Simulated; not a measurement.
**Na3ClO: the cell at several levels of theory**

One table from this session's results is given with a row withheld; the runs are named, their logs left out.

Program: an electronic-structure code. PAW datasets, plane waves, zero pressure. (Simulation; spin polarisation is off.)

### The structure to begin with

It is cubic, Pm-3m (No. 221); conventional cell a = 4.496 Å, 18.18 Å³ an atom. Around Na lie 2 O at 2.25 Å and 4 Cl at 3.18 Å; around Cl lie 12 Na at 3.18 Å; around O lie 6 Na at 2.25 Å.

The structure in full:

```
CELL_PARAMETERS angstrom
4.49600 0.00000 0.00000
0.00000 4.49600 0.00000
0.00000 0.00000 4.49600
ATOMIC_POSITIONS crystal
Na 0.50000 0.00000 0.00000
Na 0.00000 0.50000 0.00000
Na 0.00000 0.00000 0.50000
Cl 0.50000 0.50000 0.50000
O 0.00000 0.00000 0.00000
```

Set-up of the first run:

Contents of input.yaml:

```yaml
crystal:
  lattice:
    - [4.496, 0.0, 0.0]
    - [0.0, 4.496, 0.0]
    - [0.0, 0.0, 4.496]
  atoms:
    - { symbol: Na, position: [0.5, 0.0, 0.0] }
    - { symbol: Na, position: [0.0, 0.5, 0.0] }
    - { symbol: Na, position: [0.0, 0.0, 0.5] }
    - { symbol: Cl, position: [0.5, 0.5, 0.5] }
    - { symbol: O, position: [0.0, 0.0, 0.0] }
kpoints:
  mp_grid: { grid: [6, 6, 6] }
hamiltonian:
  xc: pbe
scf:
  occupations: { method: fermi_dirac, width: 0.02 }
relax:
  f_tol: 0.005
  cell: {}
output:
  write_density: true
  write_potential: true
  elf: true
  volumetric_format: npy
```

Command:

```sh
> dft run input.yaml --threads 2 --pin off --max-ram 29491MiB --backend cpu --events-out ev --progress --plain --runs-dir out
```

Steps of the session up to this table: Relaxation with PBE; r2SCAN: cell and atoms; PBEsol: cell and atoms; Relaxing with LDA.

One table of the session follows, with a row left open; its other results are not shown here.

| level | a (Å) | volume (Å³/atom) |
| --- | --- | --- |
| PBE | 4.535 | 18.656 |
| r2SCAN | 4.466 | 17.819 |
| PBEsol | ? | ? |
| LDA | 4.379 | 16.799 |

Q: Estimate the row for PBEsol from the others.

The run gave: a (Å): 4.476; volume (Å³/atom): 17.935. In the column «a (Å)» it lies between r2SCAN (4.466) and PBE (4.535).

In words: The first relaxation changed the volume by +2.6 % from the start. LDA gives the smallest cell and PBE the largest; they differ by 11.1 % in volume, a mean of 3.6 % in length.

Wall-clock times with 5 atoms in the input: PBEsol relaxation, 6.7 s; LDA relaxation, 8.4 s; PBE relaxation, 8.6 s; r2SCAN relaxation, 16 s. They ran on 2 threads of AMD EPYC 7R13 (Zen 3). This isn't a like-for-like benchmark. The hosts were shared, so the times are rough. The program was a development build.
